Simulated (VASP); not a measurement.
Wanted: the native input for a VASP 6.6.1 run.

```yaml
Task: G0W0 quasiparticle levels
Functional: PBE
Potentials_or_basis: VASP PAW PBE potentials, release 64 (Rb_sv_GW, H_GW)
Cutoff: 500 eV
k_mesh: 4 × 4 × 4
Occupations: gaussian, width 0.01 eV
Spin: no spin polarisation
Cutoff_of_the_response_function: 200
Frequency_points: 48
Empty_bands: 523
GW_scheme: G0W0
GW_iterations: 1
Further_INCAR_settings: ALGO = EVGW0; EDIFF = 1e-08; NBANDS = 528
```

Crystal: RbH.

```
CELL_PARAMETERS angstrom
0.00000 3.01850 3.01850
3.01850 0.00000 3.01850
3.01850 3.01850 0.00000
ATOMIC_POSITIONS crystal
Rb 0.00000 0.00000 0.00000
H 0.50000 0.50000 0.50000
```

The input as run:

POSCAR

```
RbH
1.0
    0.0000000000      3.0185000000      3.0185000000
    3.0185000000      0.0000000000      3.0185000000
    3.0185000000      3.0185000000      0.0000000000
Rb H
1 1
Direct
    0.0000000000      0.0000000000      0.0000000000
    0.5000000000      0.5000000000      0.5000000000
```

INCAR.step1

```
  PREC = Accurate
  ENCUT = 500
  EDIFF = 1E-8
  ISMEAR = 0
  SIGMA = 0.01
  LREAL = F
  LASPH = T
  NELM = 100
  ALGO = Normal
  LWAVE = T
  LCHARG = F
  GGA = PE
```

INCAR.step2

```
  PREC = Accurate
  ENCUT = 500
  EDIFF = 1E-8
  ISMEAR = 0
  SIGMA = 0.01
  LREAL = F
  LASPH = T
  NELM = 1
  ALGO = Exact
  LWAVE = T
  LCHARG = F
  GGA = PE
  NBANDS = 528
  LOPTICS = T
  ISTART = 1
```

INCAR.step3

```
  PREC = Accurate
  ENCUT = 500
  EDIFF = 1E-8
  ISMEAR = 0
  SIGMA = 0.01
  LREAL = F
  LASPH = T
  ALGO = EVGW0
  LWAVE = F
  LCHARG = F
  GGA = PE
  NELMGW = 1
  NBANDS = 528
  ENCUTGW = 200
  NOMEGA = 48
  PRECFOCK = Fast
  ISTART = 1
  NBANDSGW = 13
```

KPOINTS

```
Automatic mesh
0
Gamma
  4 4 4
```

Potentials or basis: VASP PAW PBE potentials, release 64 (Rb_sv_GW, H_GW).

Launch:

```bash
$ cat potpaw_PBE.64/Rb_sv_GW/POTCAR potpaw_PBE.64/H_GW/POTCAR > POTCAR
$ cp INCAR.step1 INCAR
$ mpirun -np 1 vasp_std > vasp.out
$ cp INCAR.step2 INCAR
$ mpirun -np 1 vasp_std > vasp.out
$ cp INCAR.step3 INCAR
$ mpirun -np 1 vasp_std > vasp.out
```

Results of the run:

```json
{
  "Band gap on the k mesh, mean-field level": "2.91 eV, direct",
  "Quasiparticle gap": "5.17 eV",
  "Least direct quasiparticle gap": "5.17 eV"
}
```

Caveat: the k mesh is coarse (spacing up to 0.45 Å⁻¹), so the values aren't converged; bands, screening cutoff and mesh are small and nothing is extrapolated, so the quasiparticle values aren't converged.

Wall time 22 min on 1 thread of AMD EPYC 7R43 64-Core Processor (Zen 3) (shared host), peak memory 1.1 GiB.
